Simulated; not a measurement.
Crystal: LuN.

```
Lu N
1.0
     0.00000    2.38300    2.38300
     2.38300    0.00000    2.38300
     2.38300    2.38300    0.00000
Lu N
1 1
Direct
  0.00000 0.00000 0.00000
  0.50000 0.50000 0.50000
```

| Property | Result |
| --- | --- |
| Program | unnamed code |
| Task | relaxation of cell and atoms |
| Functional | RPBE |
| Dispersion | D4 |
| Potentials or basis | built-in PAW |
| Cutoff | 420 eV (not typed: the program's choice for these potentials) |
| k mesh | 10 × 10 × 10 |
| Occupations | fermi-dirac, width 0.05 eV |
| Spin | no spin polarisation |

At the start: volume 13.53 Å³/atom.

How do energy, volume and symmetry change on relaxing?

It ends after 7 steps and the volume is 13.21 Å³/atom (-2.4 %); space group Fm-3m (No. 225, to 0.05 Å).

Step by step:
```csv
step,energy change (eV),largest force (eV/Å),volume (Å³)
1,0.0000,0.0000,27.06
2,-0.0071,0.0000,26.07
3,-0.0090,0.0000,26.45
4,-0.0090,0.0000,26.43
5,-0.0078,0.0000,26.43
6,-0.0079,0.0000,26.43
7,-0.0078,0.0000,26.43
```

Final structure:
```
CELL_PARAMETERS angstrom
0.00000 2.36412 2.36412
2.36412 0.00000 2.36412
2.36412 2.36412 0.00000
ATOMIC_POSITIONS crystal
Lu 0.00000 0.00000 0.00000
N 0.50000 0.50000 0.50000
```

Caveat: the plane-wave basis is chosen anew once the cell has moved, so the energies of steps on either side of that aren't comparable; the pressure holds a Pulay correction of +0.4 GPa for the finite cutoff; pairwise dispersion overbinds metals, which lowers pressure and volume; the PAW data sets come from PBE, with cores solved anew for the run's functional, which leaves a small shift of forces and pressure.

Time and hardware: the RPBE+D4 cell relaxation behind this (2 atoms in its input) took 9.9 s of wall time on 2 threads of Arm Neoverse V1, with a peak memory of 0.32 GiB. The command was `dft run input.yaml --threads 2 --pin off --max-ram 5632MiB --backend cpu --events-out ev --progress --plain --runs-dir out`. The host was shared with other jobs. The program was a development build.
